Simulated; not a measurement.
**K₂ZrF₆: gradients before and after relaxing the atoms**

Start: a refined structure from the COD.

```xyz
18
Lattice="3.2832 -5.7222 0.0000 3.2832 5.7222 0.0000 -0.0687 0.0000 6.9417" Properties=species:S:1:pos:R:3 pbc="T T T"
K     3.4105   -1.7932    0.0090
K     3.1217   -1.7932    3.4619
K     3.0873    1.7932    6.9327
K     3.3761    1.7932    3.4798
Zr    3.2661   -5.1831    1.7354
Zr    3.2317    5.1831    5.2063
F     1.8742   -0.1417    1.5356
F     4.6579   -0.1417    1.9353
F     4.6235    0.1417    5.4061
F     1.8399    0.1417    5.0064
F     4.5141   -3.5414    1.9044
F     2.0181   -3.5414    1.5664
F     1.9837    3.5414    5.0372
F     4.4797    3.5414    5.3753
F     3.0221   -4.5979    3.7901
F     3.4413   -4.5979    6.6224
F     3.4756    4.5979    3.1516
F     3.0565    4.5979    0.3192
```

Atoms are numbered from 1 in the order listed; like atoms form one site, named after its first atom.

All values are calculated (DFT, PBE, plane waves and PAW, scalar-relativistic, 420 eV cutoff, Γ-centred 4×4×4 k-points, Fermi–Dirac smearing 0.02 eV), not measured.

The largest force at the start is 0.77 eV/Å. Relaxing the ions at fixed cell moves them by 0.051 Å at most (atom 11, F) and 0.031 Å rms. End positions:

```
CELL_PARAMETERS angstrom
3.28323 -5.72220 0.00000
3.28323 5.72220 0.00000
-0.06867 0.00000 6.94168
ATOMIC_POSITIONS crystal
K 0.67608 0.36217 0.00207
K 0.63783 0.32392 0.49793
K 0.32392 0.63783 0.99793
K 0.36217 0.67608 0.50207
Zr 0.95139 0.04861 0.25000
Zr 0.04861 0.95139 0.75000
F 0.30501 0.27819 0.21842
F 0.72181 0.69499 0.28158
F 0.69499 0.72181 0.78158
F 0.27819 0.30501 0.71842
F 0.99701 0.38678 0.27537
F 0.61322 0.00299 0.22463
F 0.00299 0.61322 0.72463
F 0.38678 0.99701 0.77537
F 0.86606 0.06633 0.54612
F 0.93367 0.13394 0.95388
F 0.13394 0.93367 0.45388
F 0.06633 0.86606 0.04612
```

```csv
site,atom,moved (Å),first shell before,first shell after,V_zz before (10²¹ V/m²),η before
K,1,0.006,10 F at 2.69–3.13 Å; also 2 K at 3.46–3.50 Å,10 F at 2.69–3.14 Å; also 2 K at 3.45–3.51 Å,-1.12,0.06
Zr,5,0.017,8 F at 2.02–2.19 Å,8 F at 2.06–2.22 Å,11.53,0.98
F7,7,0.034,1 Zr at 2.02 Å,1 Zr at 2.06 Å,4.35,0.94
F11,11,0.051,1 Zr at 2.07 Å,1 Zr at 2.10 Å,4.97,0.56
F15,15,0.022,"2 Zr at 2.15–2.19 Å, angle 114°","2 Zr at 2.15–2.22 Å, angle 113°",5.36,0.80
```

**Question.** What are V_zz and η after the relaxation?

**Answer.** 

| site | atom | V_zz after | η after | change of V_zz |
| --- | --- | --- | --- | --- |
| K | 1 | -1.09 | 0.08 | +0.03 |
| Zr | 5 | 9.72 | 0.97 | -1.81 |
| F7 | 7 | 4.76 | 0.80 | +0.41 |
| F11 | 11 | 5.25 | 0.45 | +0.28 |
| F15 | 15 | 5.38 | 0.86 | +0.02 |

The largest change of V_zz is on Zr, from 11.53 to 9.72. In per cent, |V_zz| changes by -2 on K, -16 on Zr, +1 to +9 on F (all sites that start above 0.5).

Without spin–orbit coupling (the program notes it for Zr) the gradients can shift by some per cent, and by up to a factor of two, as the program warns.
Before: At this cell the principal stresses reach 5 GPa in size with PBE, which can matter for small gradients.

Of two timed runs behind this (inputs of 18 atoms), the shorter took 25 s of wall time and the longer 70 s, on one thread of Intel Xeon 6975P-C (Granite Rapids). Launch command: `dft run input.yaml --threads 1 --pin off --max-ram 3072MiB --backend cpu --events-out ev --progress --plain --runs-dir out`. The hosts were shared with other jobs. The program was a development build.
